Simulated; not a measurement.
# Hg on a Cd site in CdTe

All numbers are calculated (PBEsol, no spin polarisation, no spin-orbit coupling; PAW set soft_2, 420 eV, k-mesh 2×2×2 shifted by half a step), not measured.

The relaxed host crystal (Kohn–Sham gap 0.65 eV):

```
CELL_PARAMETERS angstrom
0.00000 3.24554 3.24554
3.24554 0.00000 3.24554
3.24554 3.24554 0.00000
ATOMIC_POSITIONS crystal
Cd 0.00000 0.00000 0.00000
Te 0.25000 0.25000 0.25000
```

Supercell of 32 atoms, rows of the matrix [[1,-3,1],[-3,1,1],[1,1,-3]] times the cell vectors; Hg on a Cd site at (0.000, 0.000, 0.000) in fractions of the cell above. Atoms are relaxed at the host's cell.

How does the lattice relax around the defect, and where do the electrons go?

Distances from the Hg atom (Å), by shell of the perfect crystal:

```
shell  perfect crystal  relaxed, charge 0
 4 Te             2.81               2.81
```

```
charge  gap of the cell on the mesh (eV)           carriers
     0                              2.01  none in the bands
```

On this mesh the host's own supercell has a gap of 2.28 eV.

Formation energy of the neutral defect: 0.51 eV, taking atoms from and to the elements' standard states (no corrections for gases), so it belongs to those chemical potentials alone.

Relaxed cell at charge 0:

```
CdTe Hg_Cd charge 0
1.0
    -6.4911    6.4911   -6.4911
     6.4911   -6.4911   -6.4911
    -6.4911   -6.4911    6.4911
Hg Cd Te
1 15 16
Direct
  0.0000 0.2500 0.7500
  0.7500 0.2500 0.0000
  0.5000 0.2500 0.2500
  0.2500 0.0000 0.7500
  0.2500 0.2500 0.5000
  0.0000 0.0000 0.0000
  0.7500 0.0000 0.2500
  0.5000 0.7500 0.7500
  0.5000 0.0000 0.5000
  0.2500 0.7500 0.0000
  0.0000 0.7500 0.2500
  0.7500 0.5000 0.7500
  0.7500 0.7500 0.5000
  0.5000 0.5000 0.0000
  0.2500 0.5000 0.2500
  0.0000 0.5000 0.5000
  0.0000 0.5000 0.7500
  0.7500 0.5000 0.0000
  0.5000 0.5000 0.2500
  0.2500 0.2500 0.7500
  0.2500 0.5000 0.5000
  0.0000 0.2500 0.0000
  0.7500 0.2500 0.2500
  0.5000 0.0000 0.7500
  0.5000 0.2500 0.5000
  0.2500 0.0000 0.0000
  0.0000 0.0000 0.2500
  0.7500 0.7500 0.7500
  0.7500 0.0000 0.5000
  0.5000 0.7500 0.0000
  0.2500 0.7500 0.2500
  0.0000 0.7500 0.5000
```

Caveats: semilocal functionals make gaps too small, which shifts levels too; small supercell, so energies and levels can be off by tenths of an eV; the atoms kept the symmetry of the start, so a distorted state could lie lower.

Hg replaces Cd as an isovalent, nearly size-matched neighbour from the same group, so the neutral cell has no carriers in the bands and the Hg–Te distance stays at 2.81 Å. The other atoms also keep their ideal positions to the printed digits, which suggests that the initial forces were already small enough to end the relaxation.

The clearest electronic change is the narrowing of the mesh gap from 2.28 to 2.01 eV. It probably reflects the relativistically stabilised Hg 6s state, which lies below Cd 5s and lowers the s-like antibonding conduction states, as in HgCdTe alloys. Both values far exceed the host gap of 0.65 eV because the shifted mesh misses the zone centre, so the narrowing is not that of the fundamental gap.

The positive formation energy of 0.51 eV fits the weaker bonding of Hg to Te compared with Cd. Being referred to the elements, it describes the exchange of Hg for Cd and doesn't imply poor miscibility of HgTe with CdTe, which form a continuous solid solution.

Run times: 4 of the runs behind this (inputs of 2 to 32 atoms) took 2.3 to 39 s of wall time each, on 8 threads of Arm Neoverse V2. For example: PBEsol cell relaxation (2 atoms), 4.3 s; PBEsol single point (32 atoms), 25 s; PBEsol relaxation (32 atoms), 39 s. Launch command: `dft run input.yaml --threads 8 --pin off --max-ram 16384MiB --backend cpu --events-out ev --progress --plain --runs-dir out`. This isn't a like-for-like benchmark. The machines were shared, and the program was a development build.
